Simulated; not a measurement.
# ¹¹⁹Sn Mössbauer parameters in Tl2Sn2S5

Cell: a Materials Project structure (computed, not necessarily an observed phase), taken as it stands.

Space group C2/c (No. 15); a = 11.2465, b = 7.8015, c = 11.5812 Å, β = 108.55°.

| site | Wyckoff | site symmetry | x | y | z |
| --- | --- | --- | --- | --- | --- |
| Tl | 8f | 1 | 0.7197 | 0.1777 | 0.8180 |
| Sn | 8f | 1 | 0.4060 | 0.6559 | 0.5582 |
| S9 | 4e | 2 | 0.5000 | 0.1810 | 0.2500 |
| S11 | 8f | 1 | 0.5124 | 0.3620 | 0.6145 |
| S15 | 8f | 1 | 0.3030 | 0.9476 | 0.4611 |

One atom of each set is listed; the run and its k-mesh use a cell of 18 atoms with edges of 6.84, 6.84, 11.58 Å.

Level of theory: DFT, r2SCAN, plane waves and PAW, scalar-relativistic, 500 eV cutoff, Γ-centred 5×5×3 k-points, Fermi–Dirac smearing 0.02 eV.

Isomer shifts (against SnO₂) follow from the electron density at the nucleus, δ = α(ρ − ρ₀), with α = 0.093 mm s⁻¹ a₀³ and ρ₀ = 183072.84 a₀⁻³ from a line fitted to 8 measured compounds at this level of theory (rms miss 0.14 mm/s). ΔE_Q = ½eQV_zz(1 + η²/3)^½ with Q = -0.132 b for the 23.9 keV state.

(1) Give the isomer shift and quadrupole splitting of each Sn site.

Answers

(1) 

```csv
site,atoms,first shell,ρ − ρ₀ (a₀⁻³),δ (mm/s),ΔE_Q (mm/s),η
Sn,4,5 S at 2.43–2.64 Å,13.3,1.24,0.52,0.60
```

The shift of Sn is between ionic Sn(IV) and covalent tin.

Without spin–orbit coupling (the program notes it for Sn) the gradients can shift by some per cent, and by up to a factor of two, as the program warns. With these PAW files V_zz is typically within 2 to 3 % of all-electron values, but misses above 10 % occur on Sn.

Time and hardware: the run behind this (18 atoms in its input) took 2.4 min of wall time on one thread of Intel Xeon Platinum 8375C (Ice Lake). Command: `dft run input.yaml --threads 1 --pin off --max-ram 2560MiB --backend cpu --events-out ev --progress --plain --runs-dir out`. The host was shared, so the time is rough. The program was a development build.
